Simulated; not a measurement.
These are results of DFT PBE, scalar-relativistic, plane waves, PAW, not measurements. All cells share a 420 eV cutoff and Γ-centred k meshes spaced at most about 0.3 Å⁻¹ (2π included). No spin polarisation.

All energies are static (0 K, no zero-point motion).

Two relaxed structures of NaH:

1.

```yaml
crystal:
  lattice:
    - [1.63066, -5.79629, 0.00000]
    - [1.63066, 5.79629, 0.00000]
    - [0.00000, 0.00000, 3.35388]
  atoms:
    - { symbol: Na, position: [0.85521, 0.14479, 0.75000] }
    - { symbol: Na, position: [0.14479, 0.85521, 0.25000] }
    - { symbol: H, position: [0.64389, 0.35612, 0.75000] }
    - { symbol: H, position: [0.35612, 0.64389, 0.25000] }
```

2.

```yaml
crystal:
  lattice:
    - [0.00000, 2.41604, 2.41604]
    - [2.41604, 0.00000, 2.41604]
    - [2.41604, 2.41604, 0.00000]
  atoms:
    - { symbol: Na, position: [0.00000, 0.00000, 0.00000] }
    - { symbol: H, position: [0.50000, 0.50000, 0.50000] }
```

Question: Which would you expect to be lower, and how large is the difference?

Answer: Cell 2 is lower, by 63 meV/atom. Cell 1 has space group Cmcm (No. 63), 15.9 Å³/atom and a gap of 3.05 eV on its mesh; cell 2 has the rock salt type, space group Fm-3m (No. 225), 14.1 Å³/atom and a gap of 3.76 eV. Counting H atoms around Na (those within 1.25 times the shortest such distance or 1.15 times the sum of covalent radii), cell 1 has Na 5 and cell 2 has Na 6. The denser one is the lower, and pressure would at first widen the difference. Origin: cell 1, invented; cell 2, reached from a cell as deposited in COD, among other starts. Shaken at random and relaxed again, cell 1 falls into cell 2, 63 meV/atom lower, so it is a saddle point or a shallow minimum. Shaken at random and relaxed again, cell 2 came back. Checks on cell 1: imaginary modes on a 2×2×2 q mesh (to 61i cm⁻¹). Checks on cell 2: no imaginary mode on a 4×4×4 q mesh.

Kohn–Sham gaps at this level usually fall short of measured ones. With hydrogen, zero-point motion can shift such differences by 10 meV/atom or more.
